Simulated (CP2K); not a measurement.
Runs of CP2K 2026.2 on BaMn2P2. It takes space group I4/mmm (No. 139, tetragonal). Conventional cell: a = 4.037 Å, b = 4.037 Å, c = 13.061 Å, α = 90.00°, β = 90.00°, γ = 90.00°. Ba (site symmetry 4/mmm) is surrounded by 8 P at 3.41 Å and 8 Mn at 3.84 Å. Mn (site symmetry -4m2) is surrounded by 4 P at 2.46 Å. P (site symmetry 4mm) is surrounded by 4 Mn at 2.46 Å. 

```csv
level,U,PLUS_U_METHOD,moment (μB),largest force (eV/Å)
PBE+U,Mn d U = 2.0 eV,MULLIKEN,9.08,0.51
PBE+U,Mn d U = 6.0 eV,MULLIKEN,9.88,0.95
PBE,-,-,6.93,0.95
PBE+U,Mn d U = 8.0 eV,MULLIKEN,9.95,(a)
PBE+U,Mn d U = 4.0 eV,MULLIKEN,9.71,0.93
```

Alike in all rows: task single point; potentials or basis GTH_POTENTIALS Ba GTH-PBE-q10, Mn GTH-PBE-q15, P GTH-PBE-q5; DZVP-MOLOPT-SR-GTH basis; spin collinear, ferromagnetic start; cell as given; k mesh 7 × 7 × 7; smearing fermi-dirac 0.05 eV.

Estimate the missing entries.

(a) 0.80.

Caveats: only a ferromagnetic start was run, and an antiferromagnetic order may lie lower in energy; this program's U acts on Mulliken populations of all basis functions of the shell, so it isn't the U of plane-wave codes (some runs); energies scatter by some meV and the pressure isn't listed (some runs); the U is typed as a test and isn't derived for this compound (some runs); the U term came out negative, which shows unphysical Mulliken occupations (some runs).

Wall times with 5 atoms in the input: PBE+U single point (4 runs), 3.3 to 8.8 min each; PBE single point, 5.6 min. They ran on one thread of Arm Neoverse V2. Launch command: `OMP_NUM_THREADS=1 cp2k.psmp -i bamn2p2_scf.inp -o bamn2p2_scf.out`. This isn't a like-for-like benchmark. The hosts were shared with other jobs, which can slow a run.
